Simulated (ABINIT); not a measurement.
LaSb:

```xyz
2
Lattice="0.0000 3.2450 3.2450 3.2450 0.0000 3.2450 3.2450 3.2450 0.0000" Properties=species:S:1:pos:R:3 pbc="T T T"
La    0.0000    0.0000    0.0000
Sb    3.2450    3.2450    3.2450
```

Base run:

```yaml
Program: ABINIT 10.8.3 (patched build)
Functional: PW91
Potentials_or_basis: JTH PAW PBE v2.0
Cutoff: 544 eV
k_mesh: 7 × 7 × 7
Occupations: fermi-dirac, width 0.05 eV
Spin: no spin polarisation
```

Its results: band gap on the k mesh none (metal or under the smearing width); pressure 1.4 GPa.

Task: After a change of settings the same cell gave: band gap on the k mesh none (metal or under the smearing width); pressure -1.6 GPa. Which change was it?
A. functional from PW91 to rPW86PBE
B. functional from PW91 to SOGGA
C. functional from PW91 to PBEsol; potentials or basis from JTH PAW PBE v2.0 to JTH PAW PBE v2.0 sp; valence electrons from 26 to 16
D. functional from PW91 to RPBE

Result: B.

SOGGA binds more tightly than PW91, so the same cell stands under less pressure.

Caveats: the PAW data sets were made with another functional, which shifts forces and pressure a little; spin-orbit coupling is left out, which moves the levels of the heavy elements.

Timing: 9 timed runs behind this (inputs of 2 atoms) took 20 s to 3.1 min of wall time each (median 2.4 min), on one thread of Arm Neoverse V1. Among them: PBE single point, 32 s; PW91 band structure, 3.1 min. Launch command: `abinit run.abi > log 2>&1`. The times give a sense of scale, and aren't a controlled comparison. The hosts were shared with other jobs, which can slow a run.
